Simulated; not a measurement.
The system is Si.

```
CELL_PARAMETERS angstrom
2.62054 0.00000 0.00000
-1.31027 2.26946 0.00000
0.00000 0.00000 2.46635
ATOMIC_POSITIONS crystal
Si 0.00000 0.00000 0.00000
```

This isn't the form of Si at room conditions, which is diamond.

| Quantity | Value |
| --- | --- |
| Program | unnamed code |
| Task | single point |
| Functional | PBE |
| Potentials or basis | built-in PAW |
| Cutoff | 420 eV (not typed: the program's choice for these potentials) |
| k mesh | 12 × 12 × 11 |
| Occupations | fermi-dirac, width 0.05 eV |
| Spin | no spin polarisation |

On this cell: pressure 3.1 GPa; band gap on the k mesh none (metal or under the smearing width).

The same run follows on a disturbed copy (cell strained at random at fixed volume):

```
CELL_PARAMETERS angstrom
2.60449 0.00517 -0.01146
-1.29777 2.25828 -0.00872
-0.01078 -0.01570 2.49115
ATOMIC_POSITIONS crystal
Si 0.98790 0.98721 0.98432
```

Task: What does the disturbed cell give?

Result: The energy (extrapolated to zero smearing) moves by -0.7 meV/atom; pressure 2.9 GPa; band gap on the k mesh none (metal or under the smearing width).

Stress tensor (GPa, compression positive):
```
 3.63 -0.44  0.91
-0.44  3.13  1.34
 0.91  1.34  2.08
```

Of two timed runs behind this (PBE single point), the shorter took 1.4 s of wall time and the longer 6.2 s, on 2 threads of Intel Xeon at 2.5 GHz (Skylake/Cascade Lake). Launch command: `dft run input.yaml --threads 2 --pin off --max-ram 5120MiB --backend cpu --events-out ev --progress --plain --runs-dir out`. The hosts were shared with other jobs. The program was a development build.
